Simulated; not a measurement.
**WO3 under changes of volume**

One of the cells (13.785 Å³/atom); the others are scaled copies at fixed shape and fractional positions:

```
W O
1.0
     3.80620    0.00000    0.00000
     0.00000    3.80620    0.00000
     0.00000    0.00000    3.80620
W O
1 3
Direct
  0.00000 0.00000 0.00000
  0.50000 0.00000 0.00000
  0.00000 0.50000 0.00000
  0.00000 0.00000 0.50000
```

The cell comes from a database or a generator and needn't be the stable form of this composition.

```yaml
Program: an electronic-structure code
Functional: PBEsol
Potentials_or_basis: built-in PAW
Cutoff: "420 eV (not typed: the program's choice for these potentials)"
k_mesh: 7 × 7 × 7
Occupations: fermi-dirac, width 0.05 eV
Spin: no spin polarisation
```

```csv
volume (Å³/atom),energy over the lowest point (meV/atom),pressure (GPa),gap on the mesh (eV)
12.958,34.97,15.8,0.72
13.234,13.43,9.5,0.69
13.510,?,?,?
13.785,0.00,-1.3,0.64
14.061,6.31,-5.9,0.61
14.337,20.03,-10.0,0.58
14.612,40.41,-13.6,0.56
```

Q: What does the run at 13.510 Å³/atom give?

A: Energy over the lowest point 2.03 meV/atom; pressure 3.8 GPa; gap on the mesh 0.66 eV.

Worked out: A Birch-Murnaghan fit of order 3 (a polynomial in V^(-2/3)) to the other rows has its minimum at 13.71 Å³/atom with B0 = V·E''(V) = 247 GPa and B' = 4.2. It gives 2.10 meV/atom at 13.510 Å³/atom, against the run's 2.03, and -dE/dV = 3.8 GPa, against 3.8. A straight line through the other rows of the gap, of slope -1.34 eV per unit of ln V, gives 0.66 eV, against the run's 0.66.

Energies are extrapolated to zero smearing.

Caveats: odd divisions of the mesh miss points on the zone boundary, where band edges often lie, so the gap on the mesh can be too wide; spin-orbit coupling is left out, which moves the levels of the heavy elements; the PAW data sets come from PBE, with cores solved anew for the run's functional, which leaves a small shift of forces and pressure.

A mesh can miss the band edges.

Time and hardware: 7 timed runs behind this (PBEsol single point; inputs of 4 atoms) took 1.3 to 2.3 s of wall time each (median 1.6 s), on one thread of Intel Xeon at 2.3 GHz. Launch command: `dft run input.yaml --threads 1 --pin off --max-ram 3584MiB --backend cpu --events-out ev --progress --plain --runs-dir out`. The hosts were shared with other jobs. The program was a development build.
